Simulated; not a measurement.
# NbRh (P4/mmm): notebook, part 2 of 2

The steps go on from the part before.

## 4. Band structure, PBEsol

input.yaml reads:

```yaml
crystal:
  lattice:
    - [2.842, 0.0, 0.0]
    - [0.0, 2.842, 0.0]
    - [0.0, 0.0, 3.809]
  atoms:
    - { symbol: Rh, position: [0.5, 0.5, 0.5] }
    - { symbol: Nb, position: [0.0, 0.0, 0.0] }
kpoints:
  mp_grid: { grid: [9, 9, 7] }
  band_path:
    path:
      - [0.0, 0.0, 0.0]
      - [0.0, 0.5, 0.0]
      - [0.5, 0.5, 0.0]
      - [0.0, 0.0, 0.0]
      - [0.0, 0.0, 0.5]
      - [0.0, 0.5, 0.5]
      - [0.5, 0.5, 0.5]
      - [0.0, 0.0, 0.5]
    npoints: 12
scf:
  occupations: { method: fermi_dirac, width: 0.05 }
hamiltonian:
  xc: pbesol
  pseudopotentials: { kind: all_electron, datasets: crystal }
output:
  forces: true
  stress: true
  eigenvalues: true
  elf: true
  volumetric_format: npy
```

Potentials or basis: all-electron PAW datasets made for the crystal.

Command:

```bash
$ dft run input.yaml --threads 1 --pin off --max-ram 3072MiB --backend cpu --events-out ev --progress --plain --runs-dir out
```

Log:

```text
Warning: RAYON_NUM_THREADS=1 ignored (pool sized by the plan → 1); use --threads N
hamiltonian.pseudopotentials.datasets: crystal makes datasets for this crystal and solves the spheres of its atoms anew in each pass: cutoff 280.0 eV, the density's 1120.0 eV; for an error of 0.50 meV an atom under PBE, 1.0 meV for the cell; an energy difference from a run of another recipe may be off by several times the error for the cell, under r2SCAN by more, where some 0.1 meV an atom stays at smaller errors; Nb in spheres of 1.376 Å, 13 of its electrons in bands; Rh in spheres of 1.376 Å, 9 of its electrons in bands, 8 on its site; only band paths and densities of states list, in semicore columns, the levels of the semicore shells that are solved separately: 4s of Rh, 4p of Rh
band count auto-derived: 17 (N_el = 22.0; filled up to band 11; 15 by the electrons, moments and atoms)
Engine: dft, aarch64-unknown-linux-gnu
Pseudopotentials: kind: all_electron
Pseudopotential: Rh, paw, valence charge 17, recommended cutoff 280 eV (normal), crystal/all_electron/pbesol/scalar/gaussian/Rh, Koelling and Harmon's equation, gaussian nucleus
Pseudopotential: Nb, paw, valence charge 13, recommended cutoff 280 eV (normal), crystal/all_electron/pbesol/scalar/gaussian/Nb, Koelling and Harmon's equation, gaussian nucleus
Functional definition: PBEsol
  exchange = pbesol_x
  correlation = pbesol_c
Crystal: 2 atoms, lattice volume = 30.765 Å³
Basis set: ecut = 280 eV, 335 PW (Γ), exchange–correlation on 32×32×48 points (8 copies of the dense FFT grid, shifted against one another)
Bands: 17, of which v1, the nominal top of the filled ones, is band 11 counted from 1 (10 counted from 0)
Symmetry: 16 space group operations
Space group: P4/mmm (ITA 123), of the structure as read, at distance tolerance 3.1e-5 Å
k-points: 60 of 567
Non-local potential: Rh, projectors of the file, l = 0: 1, l = 1: 1, l = 2: 2
Non-local potential: Nb, projectors of the file, l = 0: 2, l = 1: 2, l = 2: 2
PAW form: soft (Blöchl's): semilocal exchange-correlation on the pseudo side does not see the compensation charge
PAW one-centre angular grid: Rh, 590 points (default); XC on its mesh's 1879 points in the sphere
PAW one-centre angular grid: Nb, 590 points (default); XC on its mesh's 1889 points in the sphere
Initial density: superposition of atomic densities (neutral atoms: chi_scale 0, normalization atom)
Initial wavefunctions: pseudopotential atomic-orbital guess
Functional: x = pbesol(κ = 0.804, μ = 0.12345679012345678), c = pbesol(β = 0.046)
iter 1 solved again at ethr=1.85e-2 eV; its pass at ethr=1.00e-1 eV (dr2=4.07e0 eV) is discarded
SCF iter   1: F=—  HF=-234014.223692 eV  |F-HF|=—  |Δ(HF+E_count)|=         —  Δρ=1.16e-1  dr2=4.15e0  ethr=1.85e-2  ⟨swp⟩=2.1  Hψ=5430  notcnv=0
preconditioner: auto → none  [metal: Δε(μ)=0.028 eV  Ē_g=7.750 eV  σ=0.050 eV  W_gap=0.14  n_scr=6 (ndim 8)  ℏωp=25.0 eV  f_vac=0.000  D(μ)=1.90/eV (n_scr^D=20)  sad-step TF]
SCF iter   2: F=—  HF=-234013.436371 eV  |F-HF|=—  |Δ(HF+E_count)|=   7.87e-1  Δρ=6.26e-2  dr2=1.35e0  ethr=1.85e-2  ⟨swp⟩=2.0  Hψ=2040  notcnv=0
SCF iter   3: F=—  HF=-234013.530608 eV  |F-HF|=—  |Δ(HF+E_count)|=   9.42e-2  Δρ=1.03e-1  dr2=6.49e0  ethr=6.14e-3  ⟨swp⟩=3.4  Hψ=2919  notcnv=0  recentre
SCF iter   4: F=—  HF=-234012.897252 eV  |F-HF|=—  |Δ(HF+E_count)|=   6.33e-1  Δρ=2.29e-2  dr2=2.40e-1  ethr=6.14e-3  ⟨swp⟩=3.0  Hψ=2471  notcnv=0
iter 5 solved again at ethr=3.82e-5 eV; its pass at ethr=1.09e-3 eV (dr2=8.40e-3 eV) is discarded
[... 13 lines left out ...]
Harris-Foulkes:  -234012.934415 eV  (|F-HF|=2.12e-8)
Internal energy: -234012.922143 eV  (E = F + TS)
E sigma→0 (E₀):  -234012.928279 eV
Entropy (-TS):   -0.012272 eV (-6.136 meV/atom)
Past the cutoff: the bands carry plane waves up to 1.75 times it, of which those up to 1.5 times it add -0.000324 eV an atom, each by itself; the spheres take 0.000174 eV an atom off the energy for waves past 1.75 times it
By the cutoff:   a pressure is off by up to 0.007 GPa (1.2 times the spheres' own share and the shells' term, over an atom's volume, and 0.004 GPa: a bound that held against runs at twice the plane waves)
Past the cutoffs: a stress includes 0.0038 GPa for waves and charges beyond them, in addition to the slope of what the spheres take
In the spheres:  the bands' charges fall short by 2.0e-7 e at most (sound up to 1e-3), those of shells solved beside the bands by 6.4e-7 e (sound up to 5e-4)
Fermi energy:    22.748938 eV
--- Per-component energies (eV) ---
  E_band       = 167.602659
  E_kinetic    = 344.929852
  E_local      = -1427.043750  (includes V_loc(G=0)·N_el)
  E_nonlocal   = 207.633279
  E_hartree    = 827.812066
  E_xc         = -157.409651
  E_vxc        = -191.397399  (∫ρ·V_xc dr)
  E_paw        = -236104.833339  (= ΣΔE_a)
  E_vpaw       = -6514.945134  (= ΣTr[D̂ρ^β])
  E_ewald      = -3796.805736
  E_smearing   = -0.012272  (= −TS)
  E_closure    = 6092.795137  (closes the sum)
  Σ components = -234012.934415   (vs F -234012.934415, Δ=0.00e0)
  The terms above E_closure are by the made datasets' own strengths, without shells solved beside the bands.
--- Forces (eV/Å), atoms counted from 1 ---
  atom   1  Rh     0.00000000    -0.00000000     0.00000000
  atom   2  Nb    -0.00000000     0.00000000     0.00000000
  max |Σ_I F_I| component: 1.21e-29 eV/Å
--- Stress (GPa, compression-positive) ---
       -2.194815       0.000000       0.000000
        0.000000      -2.194815       0.000000
        0.000000       0.000000       1.300709
  P = ⅓ Tr σ = -1.0296 GPa (-10.296 kbar)
  It holds what live shells' own plane waves past their cutoff add
--- Band table (eV; the first three rows and the last of 60) ---
  k-point 0: bands = ["-31.9721", "-8.0758", "-7.5456", "-7.5456", "15.6332", "17.2383", "17.7221", "20.4953", "20.4953", "21.8303", "22.0711", "23.9766", "26.9551", "26.9551", "27.1846"]
  k-point 1: bands = ["-31.9730", "-8.0953", "-7.5469", "-7.5469", "15.9333", "17.4156", "17.8421", "20.6039", "20.6039", "21.5859", "22.1015", "23.6482", "26.4789", "26.4789", "26.4909"]
  k-point 2: bands = ["-31.9751", "-8.1387", "-7.5500", "-7.5500", "16.7528", "17.8669", "18.1719", "20.8887", "20.8887", "20.9929", "22.1724", "22.6878", "25.1308", "25.5284", "25.5284"]
  k-point 59: bands = ["-31.7493", "-8.3911", "-8.3904", "-7.9372", "18.6303", "19.0317", "19.3738", "19.4878", "20.9172", "21.0163", "21.7525", "23.3531", "25.5614", "28.2409", "31.2404"]
```

bands.tsv:

```text
# k_distance	band_0	band_1	band_2	band_3	band_4	band_5	band_6	band_7	band_8	band_9	band_10	band_11	band_12	band_13	band_14	band_15	band_16	semicore_0	semicore_1	semicore_2	semicore_3
[... 18 lines left out ...]
0.460590	-54.680177	-30.796166	-30.686037	-30.263118	-6.057515	-4.881002	-4.228534	-2.678345	-1.948847	-1.136338	-0.549297	0.715409	1.408745	2.954455	3.754815	8.766615	9.116875	-78.378244	-46.346891	-46.249904	-46.159941
[... 77 lines left out ...]
8.242760	-54.721899	-30.921808	-30.317876	-30.317432	-4.779126	-4.298224	-4.084115	-2.476780	-1.583727	-1.552996	-1.417876	-0.622523	1.424179	1.917129	2.161200	4.021374	15.573634	-78.384266	-46.344787	-46.170072	-46.169675
8.373035	-54.725997	-30.927248	-30.301760	-30.301760	-4.837413	-4.360208	-4.112913	-2.445270	-1.517300	-1.517300	-1.471019	-0.507994	1.314677	1.943798	1.943798	4.065241	15.765946	-78.384907	-46.344946	-46.166164	-46.166164
```

Run time: 24 s. Hardware: 1 thread of Arm Neoverse V2, shared host; peak memory 0.64 GiB.

Results:

```yaml
Free_energy: -234012.9344 eV
Pressure: -1.0 GPa
Band_gap_along_the_path: none (metal or under the smearing width)
```

Levels at the corners of the path, in eV from the Fermi level:
```csv
point,band 9,band 10,band 11,band 12,band 13,band 14
Γ,-2.25,-0.92,-0.68,1.23,4.21,4.21
X,-1.80,-1.59,-1.45,-1.29,1.26,2.59
M,0.55,1.42,3.36,3.36,3.74,3.74
Γ,-2.25,-0.92,-0.68,1.23,4.21,4.21
Z,-1.52,-1.52,-1.47,-0.51,1.31,1.94
R,-2.38,-0.39,1.03,1.06,1.62,3.23
A,-1.93,-1.93,-1.29,0.56,2.76,6.09
Z,-1.52,-1.52,-1.47,-0.51,1.31,1.94
```

## 5. Band structure, PBEsol

Edit input.yaml of step 4 so:

```diff
@@ -25,3 +25,6 @@
   xc: pbesol
-  pseudopotentials: { kind: all_electron, datasets: crystal }
+  pseudopotentials:
+    kind: all_electron
+    lapw: { basis_error: 0.001 }
+    dirac_shells: { Nb: ["3p", "3d"], Rh: ["3p", "3d"] }
 output:
@@ -30,3 +33 @@
   eigenvalues: true
-  elf: true
-  volumetric_format: npy
```

Potentials or basis: all-electron LAPW, inner shells corrected to Dirac's equation.

Command:

```bash
$ dft run input.yaml --threads 1 --pin off --max-ram 3072MiB --backend cpu --events-out ev --progress --plain --runs-dir out
```

Log:

```text
Warning: RAYON_NUM_THREADS=1 ignored (pool sized by the plan → 1); use --threads N
LAPW: plane waves up to 8.052 Å⁻¹, error target 1.0e-3 eV per atom; small_component_spin mean_spin; Nb in spheres of 1.353 Å, 29 of its electrons in bands, Dirac shells [2p, 3p, 3d]; Rh in spheres of 1.415 Å, 27 of its electrons in bands, Dirac shells [2p, 3p, 3d] (how accurate: hamiltonian.pseudopotentials.lapw.basis_error, Limitations)
Engine: dft, aarch64-unknown-linux-gnu
[... 59 lines left out ...]
  P = ⅓ Tr σ = -1.0165 GPa (-10.165 kbar)
--- Band table (eV; the first three rows and the last of 60) ---
  k-point 0: bands = ["-319.9475", "-319.9419", "-319.9419", "-273.8351", "-273.8083", "-273.8083", "-273.8007", "-273.7554", "-169.8293", "-169.8271", "-169.8199", "-169.8199", "-169.8057", "-55.6305", "-31.9687", "-23.6027", "-23.4124", "-23.4124", "-8.0724", "-7.5419", "-7.5419", "15.6346", "17.2389", "17.7227", "20.4959", "20.4959", "21.8311", "22.0719", "23.9775", "26.9563", "26.9563", "27.1857", "27.2157", "34.7032"]
  k-point 1: bands = ["-319.9475", "-319.9419", "-319.9419", "-273.8351", "-273.8083", "-273.8083", "-273.8007", "-273.7554", "-169.8293", "-169.8271", "-169.8199", "-169.8199", "-169.8057", "-55.6304", "-31.9696", "-23.6003", "-23.4121", "-23.4121", "-8.0918", "-7.5433", "-7.5433", "15.9348", "17.4163", "17.8427", "20.6046", "20.6046", "21.5867", "22.1023", "23.6492", "26.4801", "26.4801", "26.4928", "27.1167", "35.5130"]
  k-point 2: bands = ["-319.9475", "-319.9419", "-319.9419", "-273.8351", "-273.8083", "-273.8083", "-273.8007", "-273.7554", "-169.8293", "-169.8271", "-169.8199", "-169.8199", "-169.8057", "-55.6302", "-31.9717", "-23.5949", "-23.4116", "-23.4116", "-8.1353", "-7.5464", "-7.5464", "16.7543", "17.8677", "18.1724", "20.8894", "20.8894", "20.9937", "22.1732", "22.6889", "25.1323", "25.5295", "25.5295", "26.9605", "37.4498"]
  k-point 59: bands = ["-319.9475", "-319.9419", "-319.9419", "-273.8351", "-273.8083", "-273.8083", "-273.8007", "-273.7554", "-169.8293", "-169.8271", "-169.8199", "-169.8199", "-169.8057", "-55.5938", "-31.7458", "-23.6098", "-23.6091", "-23.5590", "-8.3877", "-8.3870", "-7.9337", "18.6310", "19.0325", "19.3746", "19.4888", "20.9183", "21.0174", "21.7533", "23.3540", "25.5624", "28.2422", "31.2419", "31.8845", "33.0173"]
```

It took 24 s on 1 thread of Arm Neoverse V2, shared host; peak memory 0.38 GiB.

Results:

| Property | Result |
| --- | --- |
| Free energy | -234050.4880 eV |
| Pressure | -1.0 GPa |
| Band gap along the path | none (metal or under the smearing width) |

Levels at the corners of the path, in eV from the Fermi level:
```
point  band 26  band 27  band 28  band 29  band 30  band 31
    Γ    -2.25    -0.92    -0.68     1.23     4.21     4.21
    X    -1.80    -1.59    -1.45    -1.29     1.26     2.59
    M     0.55     1.42     3.36     3.36     3.74     3.74
    Γ    -2.25    -0.92    -0.68     1.23     4.21     4.21
    Z    -1.52    -1.52    -1.47    -0.51     1.31     1.94
    R    -2.38    -0.39     1.03     1.06     1.62     3.23
    A    -1.93    -1.93    -1.29     0.56     2.76     6.09
    Z    -1.52    -1.52    -1.47    -0.51     1.31     1.94
```

## 6. Summary

| potentials or basis | cutoff (eV) | basis error allowed | pressure (GPa) |
| --- | --- | --- | --- |
| all-electron LAPW, scalar-relativistic | 247 | 0.001 eV/atom | -1.0 |
| all-electron LAPW, non-relativistic | 248 | 0.001 eV/atom | 3.8 |
| all-electron PAW datasets made for the crystal | 280 | - | -1.0 |
| all-electron LAPW, inner shells corrected to Dirac's equation | 247 | 0.001 eV/atom | -1.0 |

Alike in all rows: task band structure; level PBEsol; no spin polarisation; cell as given; k mesh 9 × 9 × 7; smearing fermi-dirac 0.05 eV.

Caveats: relativity is left out, which matters for the heavier elements (some runs).

Compare energies only between runs with the same functional and basis.
